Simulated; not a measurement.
## Does relaxation matter for the field gradients of CsBr with oxygen replacing Br?

Start: a supercell of CsBr (CsCl type, Pm-3m) built from a computed structure from the Materials Project (it need not be an observed phase), with all atoms left at the host's positions.

Space group Fm-3m (No. 225); a = 17.3025 Å.

```
site  Wyckoff  site symmetry       x       y       z
 Cs1      32f            .3m  0.3750  0.8750  0.8750
 Cs6      32f            .3m  0.6250  0.1250  0.3750
   O       4b           m-3m  0.5000  0.0000  0.0000
Br18      24d           m.mm  0.5000  0.2500  0.2500
Br21       8c           -43m  0.7500  0.2500  0.2500
Br24      24e           4m.m  0.7500  0.5000  0.5000
Br28       4a           m-3m  0.0000  0.5000  0.5000
```

One atom of each set is listed; the run and its k-mesh use a cell of 32 atoms with edges of 12.23, 12.23, 12.23 Å.

Level of theory: DFT, PBE, plane waves and PAW, scalar-relativistic, 420 eV cutoff, Γ-centred 2×2×2 k-points, Fermi–Dirac smearing 0.01 eV, cell charge -1.

The largest force at the start is 0.56 eV/Å. Relaxing the ions at fixed cell moves them by 0.387 Å at most (atom 1, Cs) and 0.201 Å rms.

```json
{"site": "Cs1", "moved (Å)": "0.387", "first shell before": "7 Br at 3.75 Å; also 1 O at 3.75 Å", "first shell after": "1 O at 3.36 Å, 7 Br at 3.68–4.13 Å; also 6 Cs at 3.88–4.51 Å", "V_zz before (10²¹ V/m²)": "-3.05", "η before": "0.00"}
{"site": "Cs6", "moved (Å)": "0.100", "first shell before": "8 Br at 3.75 Å", "first shell after": "8 Br at 3.65–3.85 Å", "V_zz before (10²¹ V/m²)": "0.20", "η before": "0.00"}
{"site": "O", "moved (Å)": "0.000", "first shell before": "8 Cs at 3.75 Å", "first shell after": "8 Cs at 3.36 Å", "V_zz before (10²¹ V/m²)": "0.00", "η before": "–"}
{"site": "Br18", "moved (Å)": "0.000", "first shell before": "8 Cs at 3.75 Å", "first shell after": "8 Cs at 3.71–3.89 Å", "V_zz before (10²¹ V/m²)": "-0.90", "η before": "0.72"}
{"site": "Br24", "moved (Å)": "0.060", "first shell before": "8 Cs at 3.75 Å", "first shell after": "8 Cs at 3.68–3.75 Å", "V_zz before (10²¹ V/m²)": "-1.75", "η before": "0.00"}
```

Q: What are V_zz and η after the relaxation?

A: 

```json
{"site": "Cs1", "V_zz after": "-3.18", "η after": "0.00", "change of V_zz": "-0.13"}
{"site": "Cs6", "V_zz after": "-0.97", "η after": "0.00", "change of V_zz": "-1.17"}
{"site": "O", "V_zz after": "0.00", "η after": "–", "change of V_zz": "0.00"}
{"site": "Br18", "V_zz after": "1.87", "η after": "0.52", "change of V_zz": "+2.77"}
{"site": "Br24", "V_zz after": "0.047", "η after": "0.00", "change of V_zz": "+1.79"}
```

The largest change of V_zz is on Br18, from -0.90 to 1.87. In per cent, |V_zz| changes by +4 on Cs (all sites that start above 0.5, bar those whose gradient vanishes or changes sign or whose main axis turns by over 40°). On Br18 V_xx and V_yy change places (or their axes turn by over 50°), so the two values of η hide a larger change. V_zz changes sign on Br24 (same axis), Br18 (same axis), Cs6 (same axis). Other sites without a gradient aren't listed.

The defect repeats with the cell of 32 atoms, so it feels its images: sites between two images don't show the values beside a lone defect, and zeros or small values of η there can come from the images' arrangement. A uniform background compensates the cell's charge.
Before: Without spin–orbit coupling (the program notes it for Cs) the gradients can shift by some per cent, and by up to a factor of two, as the program warns. With a gap of 0.6 eV on this mesh, small gradients can still move by 0.1 × 10²¹ V/m² or more as the k-mesh gets denser. The neighbours have not yet relaxed around the defect (largest force 0.56 eV/Å), so a real crystal will differ.
After: The relaxation keeps the site symmetry m-3m of the start, so the impurity can't leave its site; a start off the site could end lower. Without spin–orbit coupling (the program notes it for Cs) the gradients can shift by some per cent, and by up to a factor of two, as the program warns.

Of two timed runs behind this (inputs of 32 atoms), the shorter took 94 s of wall time and the longer 3.5 min, on one thread of Arm Neoverse V1. Launch command: `dft run input.yaml --threads 1 --pin off --max-ram 3072MiB --backend cpu --events-out ev --progress --plain --runs-dir out`. The machines were shared, and the program was a development build.
